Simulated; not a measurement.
## SnO: the effect of target pressure

SnO:

```
Sn O
1.0
     3.81370    0.00000    0.00000
     0.00000    3.81370    0.00000
     0.00000    0.00000    4.88691
Sn O
2 2
Direct
  0.50000 0.00000 0.76463
  0.00000 0.50000 0.23537
  0.00000 0.00000 0.00000
  0.50000 0.50000 0.00000
```

The cell is a database's computed one.

Alike in all runs:

| Property | Result |
| --- | --- |
| Program | unnamed code |
| Task | relaxation of cell and atoms |
| Functional | PBEsol |
| Potentials or basis | all-electron LAPW, scalar-relativistic |
| Basis error allowed | 0.002 eV/atom |
| k mesh | 7 × 7 × 6 |
| Occupations | fermi-dirac, width 0.05 eV |
| Spin | no spin polarisation |

Each run relaxes the cell or the atoms first.

Problem. One run gave: relaxed volume 14.59 Å³/atom. Which target pressure did it use?
A. 20 GPa
B. 30 GPa
C. 0 GPa
D. 5 GPa
E. 10 GPa

Solution. E.

| target pressure | relaxed volume (Å³/atom) |
| --- | --- |
| 0 GPa | 17.20 |
| 5 GPa | 15.54 |
| 10 GPa | 14.59 |
| 20 GPa | 13.45 |
| 30 GPa | 12.70 |

Caveats: the volume moved by over 15 % (some runs).

Run times: 5 timed runs behind this (PBEsol cell relaxation; inputs of 4 atoms) took 70 s to 1.9 min of wall time each (median 90 s), on 2 threads of Arm Neoverse V1. The hosts were shared, and the program was a development build.
